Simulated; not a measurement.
## Li: stiffness from a series of strains

```yaml
crystal:
  lattice:
    - [0.00000, 2.20200, 2.20200]
    - [2.20200, 0.00000, 2.20200]
    - [2.20200, 2.20200, 0.00000]
  atoms:
    - { symbol: Li, position: [0.00000, 0.00000, 0.00000] }
```

Conventional cell: a = 4.404 Å, b = 4.404 Å, c = 4.404 Å, α = 90.00°, β = 90.00°, γ = 90.00°. Li (atom 1) has 12 Li at 3.11 Å as nearest neighbours.

The cell is COD entry 9008473, as deposited and not checked against the literature; nothing was relaxed.

These are results of DFT, PBE, all-electron LAPW, scalar-relativistic, not measurements.

The runs use a Γ-centred 13×13×13 k mesh, Fermi–Dirac smearing of 0.08 eV, basis error target 0.25 meV/atom, no spin polarisation.

The strain is applied along the Cartesian axes of the cell as listed (the other components stay zero). Fractional coordinates are held (clamped ions).

σ is the change of stress from the unstrained cell, whose pressure is -0.67 GPa (positive in compression); in σ tension is positive, so slopes are stress–strain coefficients at that pressure. In a metal the k mesh adds noise.

Only quantities that a quadratic follows smoothly over the whole series are listed; rougher ones are left out.

```csv
εxx = εyy,σzz (GPa),σxx (GPa)
-0.0300,-0.76,-0.79
-0.0200,-0.49,-0.50
-0.0100,-0.24,-0.24
0.0000,0.00,0.00
0.0200,0.42,0.43
0.0300,0.60,0.62
```

Task: Fit the series and read off the stiffness at zero strain.

Result: Least-squares fits y = p0 + p1 x + p2 x² to the rows give σzz (GPa): p1 = 22.7, p2 = -87; σxx (GPa): p1 = 23.4, p2 = -97. So 2 C12 = 23 GPa and C11 + C12 = 23 GPa.

Task: One run, at εxx = εyy = 0.0100, is withheld. Predict its row.

Result: The fits give 0.22, 0.23; the run gave 0.22, 0.22.

Time and hardware: 7 timed runs behind this took 1.6 to 2.7 s of wall time each (median 1.9 s), on one thread of various Arm Neoverse and Intel Xeon processors. Launch command: `dft run input.yaml --threads 1 --pin off --max-ram 3072MiB --backend cpu --events-out ev --progress --plain --runs-dir out`. The hosts were shared, so the times are rough. The program was a development build.
